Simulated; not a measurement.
## SnI4: do the settings matter for the field gradients?

This input was run with an electronic-structure code:

```yaml
crystal:
  lattice:
    - [12.61586996, 0.0, 0.0]
    - [0.0, 12.61586996, 0.0]
    - [0.0, 0.0, 12.61586996]
  atoms:
    - { symbol: Sn, position: [0.1317022, 0.1317022, 0.1317022] }
    - { symbol: Sn, position: [0.3682978, 0.8682978, 0.6317022] }
    - { symbol: Sn, position: [0.6317022, 0.3682978, 0.8682978] }
    - { symbol: Sn, position: [0.8682978, 0.6317022, 0.3682978] }
    - { symbol: Sn, position: [0.8682978, 0.8682978, 0.8682978] }
    - { symbol: Sn, position: [0.6317022, 0.1317022, 0.3682978] }
    - { symbol: Sn, position: [0.3682978, 0.6317022, 0.1317022] }
    - { symbol: Sn, position: [0.1317022, 0.3682978, 0.6317022] }
    - { symbol: I, position: [0.25461201, 0.25461201, 0.25461201] }
    - { symbol: I, position: [0.24538799, 0.74538799, 0.75461201] }
    - { symbol: I, position: [0.75461201, 0.24538799, 0.74538799] }
    - { symbol: I, position: [0.74538799, 0.75461201, 0.24538799] }
    - { symbol: I, position: [0.74538799, 0.74538799, 0.74538799] }
    - { symbol: I, position: [0.75461201, 0.25461201, 0.24538799] }
    - { symbol: I, position: [0.24538799, 0.75461201, 0.25461201] }
    - { symbol: I, position: [0.25461201, 0.24538799, 0.75461201] }
    - { symbol: I, position: [0.01337863, 0.00411796, 0.2551588] }
    - { symbol: I, position: [0.2551588, 0.01337863, 0.00411796] }
    - { symbol: I, position: [0.00411796, 0.2551588, 0.01337863] }
    - { symbol: I, position: [0.49588204, 0.7448412, 0.51337863] }
    - { symbol: I, position: [0.7551588, 0.48662137, 0.99588204] }
    - { symbol: I, position: [0.99588204, 0.7551588, 0.48662137] }
    - { symbol: I, position: [0.2448412, 0.98662137, 0.50411796] }
    - { symbol: I, position: [0.7448412, 0.51337863, 0.49588204] }
    - { symbol: I, position: [0.50411796, 0.2448412, 0.98662137] }
    - { symbol: I, position: [0.51337863, 0.49588204, 0.7448412] }
    - { symbol: I, position: [0.98662137, 0.50411796, 0.2448412] }
    - { symbol: I, position: [0.48662137, 0.99588204, 0.7551588] }
    - { symbol: I, position: [0.98662137, 0.99588204, 0.7448412] }
    - { symbol: I, position: [0.7448412, 0.98662137, 0.99588204] }
    - { symbol: I, position: [0.99588204, 0.7448412, 0.98662137] }
    - { symbol: I, position: [0.50411796, 0.2551588, 0.48662137] }
    - { symbol: I, position: [0.2448412, 0.51337863, 0.00411796] }
    - { symbol: I, position: [0.00411796, 0.2448412, 0.51337863] }
    - { symbol: I, position: [0.7551588, 0.01337863, 0.49588204] }
    - { symbol: I, position: [0.2551588, 0.48662137, 0.50411796] }
    - { symbol: I, position: [0.49588204, 0.7551588, 0.01337863] }
    - { symbol: I, position: [0.48662137, 0.50411796, 0.2551588] }
    - { symbol: I, position: [0.01337863, 0.49588204, 0.7551588] }
    - { symbol: I, position: [0.51337863, 0.00411796, 0.2448412] }
kpoints:
  mp_grid: { grid: [3, 3, 3] }
scf:
  occupations: { method: fermi_dirac, width: 0.02 }
  convergence: { dr2_threshold: 1.0e-08 }
hamiltonian:
  xc: pbe
  pseudopotentials: { kind: paw }
output:
  forces: true
  stress: true
  populations: true
  efg:
    quadrupole_moments_barn: { Sn: -0.132, I: -0.68822 }
    contact_densities: true
total_charge: 1
```

The quadrupole moment typed for Sn is that of the 23.9 keV Mössbauer state of ¹¹⁹Sn; the ground state has I = 1/2 and no quadrupole moment.

```sh
dft run input.yaml --threads 4 --pin off --max-ram 8192MiB --backend cpu --events-out ev --progress --plain --runs-dir out
```

It converged. Of its output the block on the nuclei alone is shown, without the SCF iterations, energies, forces and stress (one atom of each set):

```
--- PAW observables at the nuclei: V_zz in 10²¹ V/m², potentials from the cell's mean, atoms counted from 1 ---
  atom   1  Sn V_zz =    -0.406394   η = 0.0000   by run symmetry: allowed   C_q = +1.2971 MHz
            electrostatic potential = -8165.001860 V   contact ρ = 1236342.271902 e/Å³
  atom   9  I  V_zz =   +83.926876   η = 0.0000   by run symmetry: allowed   C_q = -1396.6343 MHz
            electrostatic potential = -8884.402842 V   contact ρ = 1603943.026383 e/Å³
  atom  17  I  V_zz =   +83.204992   η = 0.0353   by run symmetry: allowed   C_q = -1384.6214 MHz
            electrostatic potential = -8884.389495 V   contact ρ = 1603942.116748 e/Å³
```

Task: Can these gradients be trusted, and how do they compare with a run on standard settings?

Result: Only as results of these settings. Against the standard input the change is `total_charge`: not typed → 1; `scf.convergence.dr2_threshold`: not typed → 1e-08. A site carries the number of its first atom; V_zz in 10²¹ V/m².

| site | atom | V_zz standard | η standard | V_zz here | η here |
| --- | --- | --- | --- | --- | --- |
| Sn | 1 | -0.50 | 0.00 | -0.41 | 0.00 |
| I9 | 9 | 86.5 | 0.00 | 83.9 | 0.00 |
| I17 | 17 | 84.5 | 0.01 | 83.2 | 0.04 |

The largest change of V_zz is on I9, from 86.5 to 83.9. In per cent, |V_zz| changes by -3 to -2 on I (all sites that start above 2). The changed cell holds a charge of +1 on a uniform background, so it isn't the neutral crystal. It has an odd number of electrons and no spin polarisation, so the extra carrier is shared by both spins and spread out, where a real one carries spin and can localise. The gap no longer holds the Fermi energy in the changed run, so its gradients also hang on the k-mesh and the smearing. SCF iterations: 7 and 11. New warnings: stress scf threshold loose.

On the reference run: Without spin–orbit coupling the gradients at and beside I can be off by some per cent, at some sites by more.

Cost: of two timed runs behind this (inputs of 40 atoms), the shorter needed 2.5 min of wall time and the longer 2.9 min, on 4 threads of Arm Neoverse V1. The hosts were shared, so the times are rough. The program was a development build.
